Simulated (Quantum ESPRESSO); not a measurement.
# SrFeO3 (Pm-3m) in Quantum ESPRESSO: settings compared, part 3 of 3

Quantum ESPRESSO 7.5.

## Step 11: Band structure, LDA, collinear spin, ferromagnetic start

The input, pw.in:

```
&CONTROL
  calculation = 'scf'
  prefix = 'pwscf'
  outdir = './tmp'
  pseudo_dir = './pseudo'
  tprnfor = .true.
  tstress = .true.
  disk_io = 'low'
/
&SYSTEM
  ibrav = 0
  nat = 5
  ntyp = 3
  ecutwfc = 56
  ecutrho = 448
  nbnd = 34
  occupations = 'smearing'
  smearing = 'fd'
  degauss = 0.00367493
  nspin = 2
  starting_magnetization(1) = 0
  starting_magnetization(2) = 0.1875
  starting_magnetization(3) = 0
/
&ELECTRONS
  conv_thr = 1d-09
  electron_maxstep = 120
  mixing_beta = 0.3
/
ATOMIC_SPECIES
Sr    87.6200 sr_lda_v1.uspp.F.UPF
Fe    55.8450 fe_lda_v1.5.uspp.F.UPF
O     15.9990 o_lda_v1.2.uspp.F.UPF
CELL_PARAMETERS angstrom
   3.8288137933    0.0000000000    0.0000000000
   0.0000000000    3.8288137933    0.0000000000
   0.0000000000    0.0000000000    3.8288137933
ATOMIC_POSITIONS crystal
Sr     0.0000000000    0.0000000000    0.0000000000
Fe     0.5000000000    0.5000000000    0.5000000000
O      0.5000000000    0.5000000000    0.0000000000
O      0.5000000000    0.0000000000    0.5000000000
O      0.0000000000    0.5000000000    0.5000000000
K_POINTS automatic
7 7 7 0 0 0
```

The input, bands.in:

```
&CONTROL
  calculation = 'bands'
  prefix = 'pwscf'
  outdir = './tmp'
  pseudo_dir = './pseudo'
  disk_io = 'low'
  verbosity = 'high'
/
&SYSTEM
  ibrav = 0
  nat = 5
  ntyp = 3
  ecutwfc = 56
  ecutrho = 448
  nbnd = 34
  occupations = 'smearing'
  smearing = 'fd'
  degauss = 0.00367493
  nspin = 2
  starting_magnetization(1) = 0
  starting_magnetization(2) = 0.1875
  starting_magnetization(3) = 0
/
&ELECTRONS
  conv_thr = 1d-08
  electron_maxstep = 120
  mixing_beta = 0.3
  diago_full_acc = .true.
  startingwfc = 'random'
/
ATOMIC_SPECIES
Sr    87.6200 sr_lda_v1.uspp.F.UPF
Fe    55.8450 fe_lda_v1.5.uspp.F.UPF
O     15.9990 o_lda_v1.2.uspp.F.UPF
CELL_PARAMETERS angstrom
   3.8288137933    0.0000000000    0.0000000000
   0.0000000000    3.8288137933    0.0000000000
   0.0000000000    0.0000000000    3.8288137933
ATOMIC_POSITIONS crystal
Sr     0.0000000000    0.0000000000    0.0000000000
Fe     0.5000000000    0.5000000000    0.5000000000
O      0.5000000000    0.5000000000    0.0000000000
O      0.5000000000    0.0000000000    0.5000000000
O      0.0000000000    0.5000000000    0.5000000000
K_POINTS crystal
60
 0.0000000000  0.0000000000  0.0000000000 1
 0.0000000000  0.0714285714  0.0000000000 1
 0.0000000000  0.1428571429  0.0000000000 1
 0.0000000000  0.2142857143  0.0000000000 1
 0.0000000000  0.2857142857  0.0000000000 1
 0.0000000000  0.3571428571  0.0000000000 1
 0.0000000000  0.4285714286  0.0000000000 1
 0.0000000000  0.5000000000  0.0000000000 1
 0.0714285714  0.5000000000  0.0000000000 1
 0.1428571429  0.5000000000  0.0000000000 1
 0.2142857143  0.5000000000  0.0000000000 1
 0.2857142857  0.5000000000  0.0000000000 1
 0.3571428571  0.5000000000  0.0000000000 1
 0.4285714286  0.5000000000  0.0000000000 1
 0.5000000000  0.5000000000  0.0000000000 1
 0.4545454545  0.4545454545  0.0000000000 1
 0.4090909091  0.4090909091  0.0000000000 1
 0.3636363636  0.3636363636  0.0000000000 1
 0.3181818182  0.3181818182  0.0000000000 1
 0.2727272727  0.2727272727  0.0000000000 1
 0.2272727273  0.2272727273  0.0000000000 1
 0.1818181818  0.1818181818  0.0000000000 1
 0.1363636364  0.1363636364  0.0000000000 1
 0.0909090909  0.0909090909  0.0000000000 1
 0.0454545455  0.0454545455  0.0000000000 1
 0.0000000000  0.0000000000  0.0000000000 1
 0.0357142857  0.0357142857  0.0357142857 1
 0.0714285714  0.0714285714  0.0714285714 1
 0.1071428571  0.1071428571  0.1071428571 1
 0.1428571429  0.1428571429  0.1428571429 1
 0.1785714286  0.1785714286  0.1785714286 1
 0.2142857143  0.2142857143  0.2142857143 1
 0.2500000000  0.2500000000  0.2500000000 1
 0.2857142857  0.2857142857  0.2857142857 1
 0.3214285714  0.3214285714  0.3214285714 1
 0.3571428571  0.3571428571  0.3571428571 1
 0.3928571429  0.3928571429  0.3928571429 1
 0.4285714286  0.4285714286  0.4285714286 1
 0.4642857143  0.4642857143  0.4642857143 1
 0.5000000000  0.5000000000  0.5000000000 1
 0.4545454545  0.5000000000  0.4545454545 1
 0.4090909091  0.5000000000  0.4090909091 1
 0.3636363636  0.5000000000  0.3636363636 1
 0.3181818182  0.5000000000  0.3181818182 1
 0.2727272727  0.5000000000  0.2727272727 1
 0.2272727273  0.5000000000  0.2272727273 1
 0.1818181818  0.5000000000  0.1818181818 1
 0.1363636364  0.5000000000  0.1363636364 1
 0.0909090909  0.5000000000  0.0909090909 1
 0.0454545455  0.5000000000  0.0454545455 1
 0.0000000000  0.5000000000  0.0000000000 1
 0.5000000000  0.5000000000  0.0000000000 1
 0.5000000000  0.5000000000  0.0625000000 1
 0.5000000000  0.5000000000  0.1250000000 1
 0.5000000000  0.5000000000  0.1875000000 1
 0.5000000000  0.5000000000  0.2500000000 1
 0.5000000000  0.5000000000  0.3125000000 1
 0.5000000000  0.5000000000  0.3750000000 1
 0.5000000000  0.5000000000  0.4375000000 1
 0.5000000000  0.5000000000  0.5000000000 1
```

Potentials or basis: GBRV 1.5 LDA.

Launch:

```sh
$ OMP_NUM_THREADS=1 mpirun -n 2 pw.x -nk 2 -in pw.in > pw.out
$ OMP_NUM_THREADS=1 mpirun -n 2 pw.x -nk 2 -in bands.in > bands.out
```

pw.out:

```text
This program is part of the open-source Quantum ESPRESSO suite
     for quantum simulation of materials; please cite
[... 6 lines left out ...]
     using ibrav=0 with symmetry is DISCOURAGED, use correct ibrav instead

     K-points division:     npool     =       2
     Subspace diagonalization in iterative solution of the eigenvalue problem:
     a serial algorithm will be used

     G-vector sticks info
     --------------------
     sticks:   dense  smooth     PW     G-vecs:    dense   smooth      PW
     Sum        1877     941    277                60941    21559    3407

     Using Slab Decomposition

     bravais-lattice index     =            0
     lattice parameter (alat)  =       7.2354  a.u.
     unit-cell volume          =     378.7820 (a.u.)^3
     number of atoms/cell      =            5
     number of atomic types    =            3
     number of electrons       =        44.00
     number of Kohn-Sham states=           34
     kinetic-energy cutoff     =      56.0000  Ry
     charge density cutoff     =     448.0000  Ry
     scf convergence threshold =      1.0E-09
     mixing beta               =       0.3000
     number of iterations used =            8  plain     mixing
     Exchange-correlation= SLA  PZ   NOGX NOGC
                           (   1   1   0   0   0   0   0)

     celldm(1)=   7.235409  celldm(2)=   0.000000  celldm(3)=   0.000000
     celldm(4)=   0.000000  celldm(5)=   0.000000  celldm(6)=   0.000000

     crystal axes: (cart. coord. in units of alat)
               a(1) = (   1.000000   0.000000   0.000000 )
               a(2) = (   0.000000   1.000000   0.000000 )
               a(3) = (   0.000000   0.000000   1.000000 )

     reciprocal axes: (cart. coord. in units 2 pi/alat)
               b(1) = (  1.000000  0.000000  0.000000 )
               b(2) = (  0.000000  1.000000  0.000000 )
               b(3) = (  0.000000  0.000000  1.000000 )

     PseudoPot. # 1 for Sr read from file:
     sr_lda_v1.uspp.F.UPF
     Pseudo is Ultrasoft + core correction, Zval = 10.0
     Generated by new atomic code, or converted to UPF format
     Using radial grid of  883 points,  6 beta functions with:
                l(1) =   0
                l(2) =   0
                l(3) =   1
                l(4) =   1
                l(5) =   2
                l(6) =   2
     Q(r) pseudized with  6 coefficients,  rinner =    1.400   1.400   1.400
                                                       1.400   1.400

     PseudoPot. # 2 for Fe read from file:
     fe_lda_v1.5.uspp.F.UPF
     Pseudo is Ultrasoft + core correction, Zval = 16.0
     Generated by new atomic code, or converted to UPF format
     Using radial grid of  861 points,  6 beta functions with:
                l(1) =   0
                l(2) =   0
                l(3) =   1
                l(4) =   1
                l(5) =   2
                l(6) =   2
     Q(r) pseudized with  8 coefficients,  rinner =    1.000   1.000   1.000
                                                       1.000   1.000

     PseudoPot. # 3 for O  read from file:
     o_lda_v1.2.uspp.F.UPF
     Pseudo is Ultrasoft + core correction, Zval =  6.0
     Generated by new atomic code, or converted to UPF format
     Using radial grid of  737 points,  5 beta functions with:
                l(1) =   0
                l(2) =   0
                l(3) =   1
                l(4) =   1
                l(5) =   2
     Q(r) pseudized with  8 coefficients,  rinner =    0.900   0.900   0.900
                                                       0.900   0.900

     atomic species   valence    mass     pseudopotential
     Sr               10.00    87.62000     Sr( 1.00)
     Fe               16.00    55.84500     Fe( 1.00)
     O                 6.00    15.99900     O ( 1.00)

     Starting magnetic structure
     atomic species   magnetization
     Sr              0.000
     Fe              0.188
     O               0.000

     48 Sym. Ops., with inversion, found

   Cartesian axes

     site n.     atom                  positions (alat units)
         1        Sr     tau(   1) = (   0.0000000   0.0000000   0.0000000  )
         2        Fe     tau(   2) = (   0.5000000   0.5000000   0.5000000  )
         3        O      tau(   3) = (   0.5000000   0.5000000   0.0000000  )
         4        O      tau(   4) = (   0.5000000   0.0000000   0.5000000  )
         5        O      tau(   5) = (   0.0000000   0.5000000   0.5000000  )

     number of k points=    20  Fermi-Dirac smearing, width (Ry)=  0.0037
                       cart. coord. in units 2pi/alat
        k(    1) = (   0.0000000   0.0000000   0.0000000), wk =   0.0029155
        k(    2) = (   0.0000000   0.0000000   0.1428571), wk =   0.0174927
        k(    3) = (   0.0000000   0.0000000   0.2857143), wk =   0.0174927
        k(    4) = (   0.0000000   0.0000000   0.4285714), wk =   0.0174927
        k(    5) = (   0.0000000   0.1428571   0.1428571), wk =   0.0349854
        k(    6) = (   0.0000000   0.1428571   0.2857143), wk =   0.0699708
[... 12 lines left out ...]
        k(   19) = (   0.2857143   0.4285714   0.4285714), wk =   0.0699708
        k(   20) = (   0.4285714   0.4285714   0.4285714), wk =   0.0233236

     Dense  grid:    60941 G-vectors     FFT dimensions: (  50,  50,  50)

     Smooth grid:    21559 G-vectors     FFT dimensions: (  36,  36,  36)

     Check: negative core charge=   -0.000014
     Generating pointlists ...
     new r_m :   0.2917 (alat units)  2.1104 (a.u.) for type    1
     new r_m :   0.2063 (alat units)  1.4923 (a.u.) for type    2
     new r_m :   0.2063 (alat units)  1.4923 (a.u.) for type    3

     Initial potential from superposition of free atoms

     starting charge      42.9730, renormalised to      44.0000

     negative rho (up, down):  3.203E-02 3.204E-02
     Starting wfcs are   38 randomized atomic wfcs

     Self-consistent Calculation

     iteration #  1     ecut=    56.00 Ry     beta= 0.30
     Davidson diagonalization with overlap
     ethr =  1.00E-02,  avg # of iterations =  3.6

     negative rho (up, down):  3.175E-02 3.174E-02

     total energy              =    -417.45096361 Ry
     estimated scf accuracy    <       1.08312891 Ry

     total magnetization       =     3.39 Bohr mag/cell
     absolute magnetization    =     3.44 Bohr mag/cell
[... 145 lines left out ...]
     iteration # 14     ecut=    56.00 Ry     beta= 0.30
     Davidson diagonalization with overlap
     ethr =  1.45E-11,  avg # of iterations =  2.0

     negative rho (up, down):  3.251E-02 3.245E-02

     Magnetic moment per site  (integrated on atomic sphere of radius R)
     atom   1 (R=0.292)  charge=  7.5235  magn=  0.0110
     atom   2 (R=0.206)  charge= 12.8642  magn=  2.4999
     atom   3 (R=0.206)  charge=  5.2267  magn=  0.1504
     atom   4 (R=0.206)  charge=  5.2267  magn=  0.1504
     atom   5 (R=0.206)  charge=  5.2267  magn=  0.1504

     End of self-consistent calculation

 ------ SPIN UP ------------

          k = 0.0000 0.0000 0.0000 (  2721 PWs)   bands (ev):

   -78.6034 -44.9795 -44.9795 -44.9795 -22.1190  -7.9154  -6.3497  -6.3497
    -4.1809  -4.1809  -4.1809   5.9436   5.9436   5.9436   7.2232   7.2232
     7.2232   8.5968   8.5968   8.6095   8.6095   8.6095   9.3562   9.3562
     9.3562  15.5566  15.5566  16.5974  18.3390  18.3390  18.3390  21.3138
    26.9775  26.9775

          k = 0.0000 0.0000 0.1429 (  2669 PWs)   bands (ev):
[... 145 lines left out ...]
   -78.6036 -44.9806 -44.9806 -44.9806 -22.0347  -6.6838  -6.5167  -6.5167
    -4.4633  -4.4633  -4.3493   3.5751   4.2369   4.2369   5.2007   5.2947
     5.2947   9.6298   9.6499   9.6499   9.6823   9.6823   9.7540  13.1988
    13.1988  17.4644  17.5226  17.5226  20.1130  20.1130  20.9939  24.4340
    24.7789  24.7789

 ------ SPIN DOWN ----------

          k = 0.0000 0.0000 0.0000 (  2721 PWs)   bands (ev):

   -75.3310 -41.8320 -41.8320 -41.8320 -22.1073  -7.6376  -6.0265  -6.0265
    -4.1629  -4.1629  -4.1629   6.1974   6.1974   6.1974   8.9511   8.9511
     8.9511   9.6353   9.6353   9.6353   9.8504   9.8504   9.8504  11.1843
    11.1843  15.6227  15.6227  16.7517  18.5017  18.5017  18.5017  22.0571
    27.2556  27.2556

          k = 0.0000 0.0000 0.1429 (  2669 PWs)   bands (ev):
[... 145 lines left out ...]
   -75.3312 -41.8338 -41.8338 -41.8338 -22.0240  -6.4093  -6.2302  -6.2302
    -4.4342  -4.4342  -4.3115   3.8578   5.3744   5.3744   6.1322   6.2543
     6.2543  10.0248  10.0248  10.1245  11.8425  11.8608  11.8608  14.9296
    14.9296  17.5604  17.6213  17.6213  20.1563  20.1563  21.0719  24.6462
    24.9670  24.9670

     the Fermi energy is    10.5926 ev

!    total energy              =    -417.72153868 Ry
     estimated scf accuracy    <          2.1E-10 Ry
     smearing contrib. (-TS)   =      -0.00104610 Ry
     internal energy E=F+TS    =    -417.72049258 Ry

     The total energy is F=E-TS. E is the sum of the following terms:
     one-electron contribution =    -203.31744916 Ry
     hartree contribution      =     125.61232159 Ry
     xc contribution           =     -68.58429205 Ry
     ewald contribution        =    -271.43107296 Ry

     total magnetization       =     3.26 Bohr mag/cell
     absolute magnetization    =     3.33 Bohr mag/cell

     convergence has been achieved in  14 iterations

     negative rho (up, down):  3.251E-02 3.245E-02

     Forces acting on atoms (cartesian axes, Ry/au):

     atom    1 type  1   force =     0.00000000    0.00000000    0.00000000
     atom    2 type  2   force =     0.00000000    0.00000000    0.00000000
     atom    3 type  3   force =     0.00000000    0.00000000    0.00000000
     atom    4 type  3   force =     0.00000000    0.00000000    0.00000000
     atom    5 type  3   force =     0.00000000    0.00000000    0.00000000

     Total force =     0.000000     Total SCF correction =     0.000000

     Computing stress (Cartesian axis) and pressure

     negative rho (up, down):  3.251E-02 3.245E-02
          total   stress  (Ry/bohr**3)                   (kbar)     P=     -121.99
  -0.00082926   0.00000000   0.00000000         -121.99        0.00        0.00
   0.00000000  -0.00082926   0.00000000            0.00     -121.99        0.00
   0.00000000   0.00000000  -0.00082926            0.00        0.00     -121.99

=------------------------------------------------------------------------------=
   JOB DONE.
=------------------------------------------------------------------------------=
```

Wall time 2.1 min (2 MPI ranks of Arm Neoverse V2, shared host); peak memory 0.4 GiB.

Results:

```
Free energy                                           : -5683.3911 eV
Pressure                                              : -12.2 GPa
Band gap on the k mesh                                : none (metal or under the smearing width)
Net moment                                            : 3.26 μB per cell
Absolute moment                                       : 3.33 μB per cell
Site moments                                          : Sr +0.01; Fe +2.50; O +0.15 μB
Valence electrons inside the program's atomic spheres : Sr 7.52; Fe 12.86; O 5.23
```

Levels at the corners of the path, in eV from the Fermi level:
Spin up:
```tsv
point	band 20	band 21	band 22	band 23	band 24	band 25	band 26	band 27	band 28	band 29
Γ	-1.98	-1.98	-1.98	-1.24	-1.24	-1.24	4.96	4.96	6.00	7.75
X	-1.99	-1.76	-1.76	-0.76	-0.76	0.65	6.95	7.19	7.91	9.36
M	-1.30	-1.03	-1.03	-0.86	-0.82	2.80	7.77	7.96	9.40	9.40
Γ	-1.98	-1.98	-1.98	-1.24	-1.24	-1.24	4.96	4.96	6.00	7.75
R	-0.87	-0.77	-0.77	-0.77	2.81	2.81	6.67	6.67	6.67	9.71
X	-1.99	-1.76	-1.76	-0.76	-0.76	0.65	6.95	7.19	7.91	9.36
M	-1.30	-1.03	-1.03	-0.86	-0.82	2.80	7.77	7.96	9.40	9.40
R	-0.87	-0.77	-0.77	-0.77	2.81	2.81	6.67	6.67	6.67	9.71
```
Spin down:
| point | band 17 | band 18 | band 19 | band 20 | band 21 | band 22 | band 23 | band 24 |
| --- | --- | --- | --- | --- | --- | --- | --- | --- |
| Γ | -1.64 | -0.96 | -0.96 | -0.96 | -0.74 | -0.74 | -0.74 | 0.59 |
| X | -3.05 | -2.54 | -1.49 | -1.49 | -0.68 | 0.60 | 1.05 | 1.05 |
| M | -3.51 | -2.04 | -2.04 | -0.49 | 0.96 | 0.96 | 1.08 | 1.46 |
| Γ | -1.64 | -0.96 | -0.96 | -0.96 | -0.74 | -0.74 | -0.74 | 0.59 |
| R | -4.38 | -0.40 | -0.40 | -0.40 | 1.33 | 1.33 | 1.33 | 4.54 |
| X | -3.05 | -2.54 | -1.49 | -1.49 | -0.68 | 0.60 | 1.05 | 1.05 |
| M | -3.51 | -2.04 | -2.04 | -0.49 | 0.96 | 0.96 | 1.08 | 1.46 |
| R | -4.38 | -0.40 | -0.40 | -0.40 | 1.33 | 1.33 | 1.33 | 4.54 |

Caveat: a cell with one magnetic atom can't hold antiferromagnetic order, which such compounds often take; semilocal functionals often make such compounds metallic where correlation or magnetic order opens a gap, which also shifts bond lengths.

## Step 12: The reference run

An earlier run on the cell as given: functional PBEsol; potentials or basis GBRV 1.5 PBEsol; cutoff 762 eV; density cutoff 6095 eV; k mesh 7 × 7 × 7; occupations fermi-dirac, width 0.05 eV; collinear spin, ferromagnetic start; starting moments [0.0, 3.0, 0.0, 0.0, 0.0] μB.

- Pressure: -4.5 GPa
- Band gap on the k mesh: none (metal or under the smearing width)
- Net moment: 3.60 μB per cell
- Absolute moment: 3.66 μB per cell
- Site moments: Sr +0.01; Fe +2.77; O +0.16 μB
- Valence electrons inside the program's atomic spheres: Sr 7.53; Fe 12.85; O 5.24

## Step 13: The runs side by side

| task | level | potentials or basis | form of the LDA correlation | gap on the mesh (eV) | pressure (GPa) | moment (μB) |
| --- | --- | --- | --- | --- | --- | --- |
| band structure | PBEsol | GBRV 1.5 PBEsol | - | none | -4.5 | 3.60 |
| equation of state | LDA | GBRV 1.5 LDA | PZ81 | - | - | - |
| band structure | LDA | GBRV 1.5 LDA | PZ81 | none | -12.2 | 3.26 |
| single point | PBEsol | GBRV 1.5 PBEsol | - | none | -4.5 | 3.60 |

Alike in all rows: spin collinear, ferromagnetic start; cell as given; k mesh 7 × 7 × 7; cutoff (eV) 762; smearing fermi-dirac 0.05 eV.

Caveats: a cell with one magnetic atom can't hold antiferromagnetic order, which such compounds often take (some runs); semilocal functionals often make such compounds metallic where correlation or magnetic order opens a gap, which also shifts bond lengths (some runs); some levels on the path didn't converge (some runs).

Absolute energies hang on the potentials; compare differences alone.
